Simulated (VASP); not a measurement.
Crystal: MoSe2.

```
CELL_PARAMETERS angstrom
3.28800 0.00000 0.00000
-1.64400 2.84749 0.00000
0.00000 0.00000 12.90000
ATOMIC_POSITIONS crystal
Mo 0.66667 0.33333 0.75000
Mo 0.33333 0.66667 0.25000
Se 0.66667 0.33333 0.37500
Se 0.33333 0.66667 0.87500
Se 0.66667 0.33333 0.12500
Se 0.33333 0.66667 0.62500
```

```yaml
Program: VASP 6.6.1
Task: single point
Functional: PBE
Potentials_or_basis: VASP PAW PBE potentials, release 64 (Mo_sv, Se)
Cutoff: 520 eV
k_mesh: 9 × 9 × 2
Occupations: fermi-dirac, width 0.05 eV
Spin: no spin polarisation
```

On this cell: pressure 8.3 GPa; largest force 1.145 eV/Å; band gap on the k mesh 0.88 eV, indirect (least direct gap 1.38 eV).

The same run follows on a disturbed copy (atoms moved at random, drawn with an rms of 0.05 Å):

```
CELL_PARAMETERS angstrom
3.28800 0.00000 0.00000
-1.64400 2.84749 0.00000
0.00000 0.00000 12.90000
ATOMIC_POSITIONS crystal
Mo 0.66369 0.32846 0.75144
Mo 0.34347 0.67658 0.25312
Se 0.65702 0.33153 0.37508
Se 0.34032 0.66087 0.87526
Se 0.65581 0.32242 0.12628
Se 0.34258 0.66218 0.62474
```

Question: What does the disturbed cell give?

Answer: The energy moves by +14.2 meV/atom; pressure 8.7 GPa; largest force 1.933 eV/Å; band gap on the k mesh 0.84 eV, indirect (least direct gap 1.35 eV).

Forces in eV/Å, atoms in the order of the input:
```
Mo   0.727 -0.023 -0.549
Mo  -0.801 -0.930 -0.964
Se   0.486  0.360  1.836
Se  -0.358  0.030  1.381
Se   0.322  0.565 -0.881
Se  -0.376 -0.002 -0.823
```

Stress tensor (GPa, compression positive):
```
 6.23 -1.00  0.36
-1.00  7.35 -0.39
 0.36 -0.39 12.64
```

Caveats: an odd mesh through Γ misses points on the zone boundary, where band edges often lie; the cell's inner coordinates are idealised or old, which leaves forces on the atoms; this functional lacks dispersion, which binds the layers, so the pressure and a relaxed spacing across them are unreliable (some runs).

Cost: of two timed runs behind this (PBE single point; inputs of 6 atoms), the shorter took 57 s of wall time and the longer 3.2 min, on one MPI rank of AMD EPYC 9R45 (Zen 5). Launch command: `mpirun -np 1 vasp_std > vasp.out`. The hosts were shared with other jobs, which can slow a run.
